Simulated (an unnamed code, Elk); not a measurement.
## Spin–orbit splittings in ZrRh

```yaml
crystal:
  lattice:
    - [3.28272, 0.00000, 0.00000]
    - [0.00000, 3.28272, 0.00000]
    - [0.00000, 0.00000, 3.28272]
  atoms:
    - { symbol: Zr, position: [0.50000, 0.50000, 0.50000] }
    - { symbol: Rh, position: [0.00000, 0.00000, 0.00000] }
```

Atoms are numbered in the order listed.

The conventional cell has a = 3.283 Å, b = 3.283 Å, c = 3.283 Å, α = 90.00°, β = 90.00°, γ = 90.00°. Zr (atom 1) has 8 Rh at 2.84 Å as nearest neighbours. Rh (atom 2) has 8 Zr at 2.84 Å as nearest neighbours.

Structure from Materials Project entry mp-2808 (possibly hypothetical), not relaxed further.

Spin polarisation is left out, and whether a magnetic state lies lower isn't shown here.

All numbers are computed: DFT, PBE, all-electron APW+lo, Dirac cores, scalar-relativistic bands (Elk 11.2.3 with local patches); DFT, PBE, all-electron APW+lo, Dirac cores, scalar-relativistic bands with second-variational spin-orbit coupling (Elk 11.2.3 with local patches).

Settings: a Γ-centred 9×9×9 k mesh, Fermi–Dirac smearing of 0.0816 eV, R·Kmax = 8 on the mean sphere radius, lmax = 10, no spin polarisation; the unnamed code's LAPW agrees with Elk's plain run of this crystal in finding no gap (where the two part, Elk's levels and gaps are left out).

Levels between -4 and 3 eV, each run counted from its own valence-band top where it has a gap, else its Fermi level. Scalar levels are listed once for both spins; with the coupling every spinor state is counted. Levels near the edges of the range can cross them.

Question: At Γ (0.000, 0.000, 0.000) the scalar-relativistic levels are -2.33 (×3), 1.09 (×2). What are they with spin–orbit coupling?

Answer: -2.41 (×4), -2.19 (×2), 1.09 (×4).

Question: At R (0.500, 0.500, 0.500) the scalar-relativistic levels are -3.25 (×3), -2.16 (×3), -0.94 (×2). What are they with spin–orbit coupling?

Answer: -3.30 (×4), -3.22 (×2), -2.27 (×2), -2.11 (×4), -0.94 (×4).

Question: At M (0.500, 0.500, 0.000) the scalar-relativistic levels are -3.53 (×2), -0.99, -0.26, 1.18 (×2), 1.74. What are they with spin–orbit coupling?

Answer: -3.59 (×2), -3.49 (×2), -1.00 (×2), -0.26 (×2), 1.18 (×4), 1.74 (×2).

Wall times with 2 atoms in the input: unnamed code, 15 s, on one thread (processor not recorded). The unnamed code was a development build.
